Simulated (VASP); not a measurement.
# FeO (R-3m) in VASP: notebook

Aim: see how the results for FeO move with the level of theory and the settings. Levels: PBE, r2SCAN+rVV10, r2SCAN. Tasks: single point, relaxation of cell and atoms.

Program: VASP 6.6.1. These are calculated values, not measurements. Logs are shortened: lines on timing, memory, paths and dates and some standing lists are left out, and cuts for length are marked.

### 1 Starting point

The structure is trigonal, space group R-3m (No. 166). The conventional cell has a = 3.035 Å, b = 3.035 Å, c = 7.547 Å, α = 90.00°, β = 90.00°, γ = 120.00°. Fe (site symmetry -3m) is surrounded by 6 O at 2.16 Å. O (site symmetry -3m) has 6 Fe at 2.16 Å as nearest neighbours.

### 2 Single point, PBE, collinear spin, random start

Input file INCAR:

```
PREC     = Accurate       # precision mode
ENCUT    = 520            # plane-wave cutoff, eV
EDIFF    = 1E-7           # SCF threshold, eV
ISMEAR   = 0              # smearing method
SIGMA    = 0.05           # smearing width, eV
LREAL    = False          # projectors in reciprocal space
LASPH    = True           # aspherical terms in the spheres
NELM     = 100            # most SCF steps
ALGO     = Fast           # electronic algorithm
ISIF     = 2              # what is computed and relaxed
LWAVE    = False          # write WAVECAR
LCHARG   = True           # write CHGCAR
ISPIN    = 2              # spin polarisation
MAGMOM   = 2.38 0         # initial moments
LORBIT   = 11             # projections on sites
LMAXMIX  = 4              # l up to which the mixer works
GGA      = PE             # functional
LELF     = True           # ELF
LVHAR    = True
```

Input file KPOINTS:

```
Automatic mesh
0
Gamma
  8 8 8
```

Input file POSCAR:

```
FeO
1.0
    1.5176821100      0.8762341800      2.5157945800
   -1.5176821100      0.8762341800      2.5157945800
    0.0000000000     -1.7524683500      2.5157945800
Fe O
1 1
Direct
    0.0000000000      0.0000000000      0.0000000000
    0.5000000000      0.5000000000      0.5000000000
```

Potentials or basis: VASP PAW PBE potentials, release 64 (Fe, O).

Run with:

```sh
cat potpaw_PBE.64/Fe/POTCAR potpaw_PBE.64/O/POTCAR > POTCAR
mpirun -np 1 vasp_std > vasp.out
```

OUTCAR:

```text
PREC = Accurate
   ENCUT = 520
   EDIFF = 1E-7
   ISMEAR = 0
   LREAL = False
   LASPH = True
   NELM = 100
   ISIF = 2
   ISPIN = 2
   LORBIT = 11
   GGA = PE

 ion  position               nearest neighbor table
   1  0.000  0.000  0.000-   2 2.16   2 2.16   2 2.16   2 2.16   2 2.16   2 2.16
   2  0.500  0.500  0.500-   1 2.16   1 2.16   1 2.16   1 2.16   1 2.16   1 2.16

  LATTYP: Found a trigonal (rhomboedric) cell.
 ALAT       =     3.0660019070
 COS(alpha) =     0.5099427872

  Lattice vectors:

 A1 = (   1.5176821100,   0.8762341800,   2.5157945800)
 A2 = (  -1.5176821100,   0.8762341800,   2.5157945800)
 A3 = (   0.0000000000,  -1.7524683500,   2.5157945800)

Analysis of symmetry for initial positions (statically):
=====================================================================
 Subroutine PRICEL returns:
 Original cell was already a primitive cell.

 Routine SETGRP: Setting up the symmetry group for a
 trigonal (rhombohedral) supercell.

 Subroutine GETGRP returns: Found 12 space group operations
 (whereof 12 operations were pure point group operations)
 out of a pool of 12 trial point group operations.

The static configuration has the point symmetry D_3d.

Analysis of symmetry for dynamics (positions and initial velocities):
=====================================================================
 Subroutine PRICEL returns:
 Original cell was already a primitive cell.

 Routine SETGRP: Setting up the symmetry group for a
 trigonal (rhombohedral) supercell.

 Subroutine GETGRP returns: Found 12 space group operations
 (whereof 12 operations were pure point group operations)
 out of a pool of 12 trial point group operations.

The dynamic configuration has the point symmetry D_3d.

Analysis of structural, dynamic, and magnetic symmetry:
=====================================================================
 Subroutine PRICEL returns:
 Original cell was already a primitive cell.

 Routine SETGRP: Setting up the symmetry group for a
 trigonal (rhombohedral) supercell.

 Subroutine GETGRP returns: Found 12 space group operations
 (whereof 12 operations were pure point group operations)
 out of a pool of 12 trial point group operations.

The overall configuration has the point symmetry D_3d.

 Subroutine INISYM returns: Found 12 space group operations
 (whereof 12 operations are pure point group operations),
 and found     1 'primitive' translations

----------------------------------------------------------------------------------------

                                     Primitive cell

  volume of cell :      20.0737

  direct lattice vectors                    reciprocal lattice vectors
     1.517682110  0.876234180  2.515794580     0.329449755  0.190207905  0.132496244
    -1.517682110  0.876234180  2.515794580    -0.329449755  0.190207905  0.132496244
     0.000000000 -1.752468350  2.515794580     0.000000000 -0.380415809  0.132496245

  length of vectors
     3.066001907  3.066001907  3.066001906     0.402829298  0.402829298  0.402829297

  position of ions in fractional coordinates (direct lattice)
     0.000000000  0.000000000  0.000000000
     0.500000000  0.500000000  0.500000000

  ion indices of the primitive-cell ions
   primitive index   ion index
                 1           1
                 2           2

----------------------------------------------------------------------------------------

 KPOINTS: Automatic mesh

Automatic generation of k-mesh.
 Grid dimensions read from file:
 generate k-points for:    8    8    8

 Generating k-lattice:

  Cartesian coordinates                     Fractional coordinates (reciprocal lattice)
     0.041181219  0.023775988  0.016562031     0.125000000  0.000000000 -0.000000000
    -0.041181219  0.023775988  0.016562031     0.000000000  0.125000000 -0.000000000
     0.000000000 -0.047551976  0.016562031     0.000000000  0.000000000  0.125000000

  Length of vectors
     0.050353662  0.050353662  0.050353662

  Shift w.r.t. Gamma in fractional coordinates (k-lattice)
     0.000000000  0.000000000  0.000000000

 Subroutine IBZKPT returns following result:
 ===========================================

 Found     65 irreducible k-points:

 Following reciprocal coordinates:
            Coordinates               Weight
  0.000000  0.000000  0.000000      1.000000
  0.125000  0.000000 -0.000000      6.000000
  0.250000  0.000000 -0.000000      6.000000
  0.375000 -0.000000 -0.000000      6.000000
  0.500000  0.000000 -0.000000      3.000000
  0.125000  0.125000 -0.000000      6.000000
[... 16 lines left out ...]
  0.250000  0.125000  0.125000      6.000000
  0.375000  0.125000  0.125000      6.000000
 [... further k-points ...]
   k-points           NKPTS =     65   k-points in BZ     NKDIM =     65   number of bands    NBANDS=     12
   number of dos      NEDOS =    301   number of ions     NIONS =      2
   total plane-waves  NPLWV =  13824
   dimension x,y,z NGX =    24 NGY =   24 NGZ =   24
   dimension x,y,z NGXF=    48 NGYF=   48 NGZF=   48
   ions per type =               1   1
   NGX,Y,Z   is equivalent  to a cutoff of  13.01, 13.01, 13.01 a.u.
   NGXF,Y,Z  is equivalent  to a cutoff of  26.03, 26.03, 26.03 a.u.
 SYSTEM =  unknown system
   PREC   = accura    normal or accurate (medium, high low for compatibility)
   ISTART =      0    job   : 0-new  1-cont  2-samecut
   ICHARG =      2    charge: 1-file 2-atom 10-const
   ISPIN  =      2    spin polarized calculation?
   LNONCOLLINEAR =      F non collinear calculations
   LSORBIT =      F    spin-orbit coupling
   LASPH  =      T    aspherical Exc in radial PAW
   ENCUT  =  520.0 eV  38.22 Ry    6.18 a.u.   5.70  5.70  5.70*2*pi/ulx,y,z
   NELM   =    100;   NELMIN=  2; NELMDL= -5     # of ELM steps
   EDIFF  = 0.1E-06   stopping-criterion for ELM
   LREAL  =      F    real-space projection
   EDIFFG = 0.1E-05   stopping-criterion for IOM
   NSW    =      0    number of steps for IOM
   IBRION =     -1    ionic relax: 0-MD 1-quasi-New 2-CG
   NFREE  =      0    steps in history (QN), initial steepest desc. (CG)
   ISIF   =      2    stress and relaxation
   ISYM   =      2    0-nonsym 1-usesym 2-fastsym
   POTIM  = 0.5000    time-step for ionic-motion
   TEBEG  =    0.0;   TEEND  =   0.0 temperature during run
   PSTRESS=    0.0 pullay stress
   NELECT =      14.0000    total number of electrons
   NUPDOWN=      -1.0000    fix difference up-down
   EMIN   =  10.00;   EMAX   =-10.00  energy-range for DOS
   EFERMI =   0.00;   METHOD = LEGACY
   ISMEAR =     0;   SIGMA  =   0.05  broadening in eV -4-tet -1-fermi 0-gaus
   EFERMI_NEDOS =   21; number of points for ismear=-14 and -15
   IALGO  =     68    algorithm
   IMIX   =      4    mixing-type and parameters
     AMIX     =   0.40;   BMIX     =  1.00
     AMIX_MAG =   1.60;   BMIX_MAG =  1.00
  volume/ion in A,a.u.               =      10.04        67.73
  Fermi-wavevector in a.u.,A,eV,Ry     =   1.451805  2.743514 28.677524  2.107739
  Thomas-Fermi vector in A             =   2.569260
   LORBIT       =     11    0 simple, 1 ext, 2 COOP (PROOUT), +10 PAW based schemes
   GGA     = PE    functional components
   LHFCALC =     F    Hartree Fock is set to
   AEXX    =    0.0000 exact exchange contribution
   IVDW    =     0    specifies the selected vdW correction
   LEPSILON=     F    determine dielectric tensor
   LRPA    =     F    only Hartree local field effects (RPA)
 spin polarized calculation
 RMM-DIIS sequential band-by-band and
 Gauss-broadening in eV      SIGMA  =   0.05
  energy-cutoff  :      520.00
  volume of cell :       20.07
 maximum number of plane-waves:       552
   NGX = 11   NGY = 11   NGZ = 11

 number of electron      13.9999999 magnetization       4.0002739

 Free energy of the ion-electron system (eV)
  ---------------------------------------------------
  ext. energy  EPLUGINS =         0.00000000
  ---------------------------------------------------
  free energy    TOTEN  =       -14.92787234 eV

  energy without entropy =      -14.92533070  energy(sigma->0) =      -14.92660152

 E-fermi :   6.1908     XC(G=0): -12.1508

 val. band max:        6.1885578570   @ k =  -0.3750   0.3750   0.2500
 cond. band min:       6.1942595865   @ k =  -0.3750   0.2500  -0.0000
 fundamental gap:      0.0057017295
 Fermi energy:         6.1908269661

 spin component 1

 k-point     1 :       0.0000    0.0000    0.0000
  band No.  band energies     occupation
      1     -14.5231      1.00000
      2       2.2607      1.00000
      3       2.3200      1.00000
      4       2.3200      1.00000
      5       2.3288      1.00000
      6       2.4236      1.00000
      7       2.4236      1.00000
      8       2.4971      1.00000
      9       2.4971      1.00000
     10       6.2530      0.03931
     11      21.6298      0.00000
     12      22.9334      0.00000

 k-point     2 :       0.1250    0.0000   -0.0000
  band No.  band energies     occupation
      1     -14.3711      1.00000
      2       1.0492      1.00000
      3       1.2454      1.00000
      4       1.3152      1.00000
      5       2.4043      1.00000
      6       2.4427      1.00000
      7       2.7767      1.00000
      8       3.6322      1.00000
      9       3.6578      1.00000
     10       7.2574      0.00000
     11      19.4849      0.00000
     12      22.4460      0.00000
[... 316 lines left out ...]
 k-point    24 :       0.3750    0.1250    0.1250
  band No.  band energies     occupation
      1     -13.7612      1.00000
      2      -1.2738      1.00000
      3      -0.0345      1.00000
      4       0.2549      1.00000
      5       2.7384      1.00000
      6       2.8821      1.00000
      7       3.3699      1.00000
      8       4.1801      1.00000
      9       5.4901      1.00000
     10      10.0085      0.00000
     11      16.1620      0.00000
     12      18.2535      0.00000

 [... further k-points ...]

 spin component 2

 k-point     1 :       0.0000    0.0000    0.0000
  band No.  band energies     occupation
      1     -13.9924      1.00000
      2       2.8824      1.00000
      3       2.9804      1.00000
      4       2.9804      1.00000
      5       5.3860      1.00000
      6       5.4673      1.00000
      7       5.4673      1.00000
      8       6.3685      0.00000
      9       6.3685      0.00000
     10       7.0574      0.00000
     11      21.5821      0.00000
     12      23.8296      0.00000

 k-point     2 :       0.1250    0.0000   -0.0000
  band No.  band energies     occupation
      1     -13.8384      1.00000
      2       1.8854      1.00000
      3       2.4716      1.00000
      4       2.5598      1.00000
      5       5.5705      1.00000
      6       5.6353      1.00000
      7       5.6447      1.00000
      8       6.8438      0.00000
      9       6.8466      0.00000
     10       8.0556      0.00000
     11      20.0543      0.00000
     12      23.4035      0.00000
[... 316 lines left out ...]
 k-point    24 :       0.3750    0.1250    0.1250
  band No.  band energies     occupation
      1     -13.2175      1.00000
      2      -0.4387      1.00000
      3       1.4075      1.00000
      4       1.4644      1.00000
      5       6.0365      0.99999
      6       6.1013      0.99433
      7       6.4915      0.00000
      8       7.3244      0.00000
      9       8.5753      0.00000
     10      10.8297      0.00000
     11      17.0583      0.00000
     12      19.2572      0.00000

 [... further k-points ...]
[... 5 lines left out ...]
  --------------------------------------------------------------------------------------
  -------------------------------------------------------------------------------------
  Total       -0.0393179     -0.0393179     -0.1424972      0.0000000     -0.0000000      0.0000000
  in kB       -3.1381481     -3.1381482    -11.3733744      0.0000000     -0.0000000      0.0000000
  external PRESSURE =      -5.8832236 kB  Pullay stress =       0.0000000 kB

 VOLUME and BASIS-vectors are now :
 -----------------------------------------------------------------------------
  energy-cutoff  :      520.00
  volume of cell :       20.07
      direct lattice vectors                 reciprocal lattice vectors
     1.517682110  0.876234180  2.515794580     0.329449755  0.190207905  0.132496244
    -1.517682110  0.876234180  2.515794580    -0.329449755  0.190207905  0.132496244
     0.000000000 -1.752468350  2.515794580     0.000000000 -0.380415809  0.132496245

 POSITION                                       TOTAL-FORCE (eV/Angst)
 -----------------------------------------------------------------------------------
      0.00000      0.00000      0.00000        -0.000000      0.000000      0.000000
      0.00000      0.00000      3.77369         0.000000     -0.000000     -0.000000
 -----------------------------------------------------------------------------------
    total drift:                               -0.000000      0.000000     -0.000000

  FREE ENERGIE OF THE ION-ELECTRON SYSTEM (eV)
  ---------------------------------------------------
  free  energy   TOTEN  =       -14.9278723365 eV

  energy  without entropy=      -14.9253306952  energy(sigma->0) =      -14.92660152

 total charge

# of ion       s       p       d       tot
------------------------------------------
    1        0.287   0.357   6.084   6.727
    2        1.556   3.437   0.000   4.993
--------------------------------------------------
tot          1.843   3.793   6.084  11.720

 magnetization (x)

# of ion       s       p       d       tot
------------------------------------------
    1        0.027   0.021   3.572   3.620
    2        0.030   0.270   0.000   0.300
--------------------------------------------------
tot          0.057   0.292   3.572   3.920
```

Run time: 19 s. Hardware: 1 thread of AMD EPYC 9R45 (Zen 5), shared host; peak memory 0.14 GiB.

Results:

| Item | Value |
| --- | --- |
| Free energy | -14.9279 eV |
| Pressure | -0.6 GPa |
| Band gap on the k mesh | none (metal or under the smearing width) |
| Net moment | 4.00 μB per cell |
| Site moments | Fe +3.62; O +0.30 μB |
| Valence electrons inside the program's atomic spheres | Fe 6.73; O 4.99 |

Caveat: a cell with one magnetic atom can't hold antiferromagnetic order, which such compounds often take; semilocal functionals often make such compounds metallic where correlation or magnetic order opens a gap, which also shifts bond lengths. With open d or f shells a metallic result of PBE can be an artefact of self-interaction; +U or a hybrid may open a gap.

### 3 Single point, PBE, collinear spin, ferromagnetic start

Input file INCAR:

```
PREC     = Accurate       # precision mode
ENCUT    = 520            # plane-wave cutoff, eV
EDIFF    = 1E-6           # SCF threshold, eV
ISMEAR   = 0              # smearing method
SIGMA    = 0.05           # smearing width, eV
LREAL    = F              # projectors in reciprocal space
LASPH    = T              # aspherical terms in the spheres
NELM     = 120            # most SCF steps
ALGO     = Normal         # electronic algorithm
ISIF     = 2              # what is computed and relaxed
LWAVE    = F              # write WAVECAR
LCHARG   = F              # write CHGCAR
ISPIN    = 2              # spin polarisation
MAGMOM   = 3 0            # initial moments
LORBIT   = 11             # projections on sites
NUPDOWN  = 2              # fixed moment
LMAXMIX  = 4              # l up to which the mixer works
GGA      = PE             # functional
```

KPOINTS is that of step 2.

POSCAR is that of step 2.

Potentials or basis: VASP PAW PBE potentials, release 64 (Fe, O).

Run with:

```sh
cat potpaw_PBE.64/Fe/POTCAR potpaw_PBE.64/O/POTCAR > POTCAR
mpirun -np 1 vasp_std > vasp.out
```

It took 55 s on 1 thread of AMD EPYC 9R45 (Zen 5), shared host; peak memory 0.14 GiB.

The run converged. Its results:

| Property | Result |
| --- | --- |
| Free energy | -14.1017 eV |
| Pressure | -18.3 GPa |
| Net moment | 2.00 μB per cell |
| Site moments | Fe +2.00; O -0.03 μB |
| Valence electrons inside the program's atomic spheres | Fe 6.83; O 4.93 |

Stress tensor (GPa, compression positive):
```
-19.11   0.00   0.00
  0.00 -19.11   0.00
  0.00   0.00 -16.70
```

Caveat: the total moment is fixed, so each spin has its own Fermi level; a cell with one magnetic atom can't hold antiferromagnetic order, which such compounds often take.

### 4 Single point, PBE

Input file INCAR:

```
SYSTEM = FeO
PREC = Accurate
ENCUT = 520
EDIFF = 1E-6
ISMEAR = 0
SIGMA = 0.05
LREAL = .False.
LASPH = .True.
NELM = 150
ALGO = Fast
ISIF = 2
LWAVE = .False.
LCHARG = .False.
GGA = PE
```

Input file KPOINTS:

```
regular mesh
0
Gamma
  8 8 8
  0 0 0
```

POSCAR is that of step 3.

Run with:

```sh
cat potpaw_PBE.64/Fe/POTCAR potpaw_PBE.64/O/POTCAR > POTCAR
mpirun -np 1 vasp_std > vasp.out
```

Run time: 7.9 s. Hardware: 1 thread of AMD EPYC 9R45 (Zen 5), shared host; peak memory 0.12 GiB.

The run converged. Its results:

```yaml
Free_energy: -13.5148 eV
Pressure: -25.9 GPa
Band_gap_on_the_k_mesh: none (metal or under the smearing width)
```

Stress tensor (GPa, compression positive):
```
-25.94   0.00   0.00
  0.00 -25.94   0.00
  0.00   0.00 -25.77
```

Levels at points of the mesh, in eV from the Fermi level:
| k point | band 5 | band 6 | band 7 | band 8 | band 9 | band 10 |
| --- | --- | --- | --- | --- | --- | --- |
| (0.00, 0.00, 0.00) | -1.30 | -1.23 | -1.23 | -0.77 | -0.77 | 1.04 |
| (0.50, 0.00, 0.00) | -0.32 | -0.25 | -0.03 | 1.74 | 1.77 | 4.99 |
| (0.50, 0.50, 0.00) | -2.40 | -0.31 | 0.03 | 0.04 | 0.08 | 6.67 |
| (0.50, 0.50, 0.50) | -0.30 | -0.30 | -0.08 | 1.72 | 1.72 | 5.10 |

Caveat: so large a pressure means that the cell lies far from this level's equilibrium, or that cutoff or potentials fall short; the run has no spin polarisation; semilocal functionals often make such compounds metallic where correlation or magnetic order opens a gap, which also shifts bond lengths. Spin polarisation is off, so any magnetic state and its effect on volume and gap are missing.

(Part 1 of 2 ends here.)
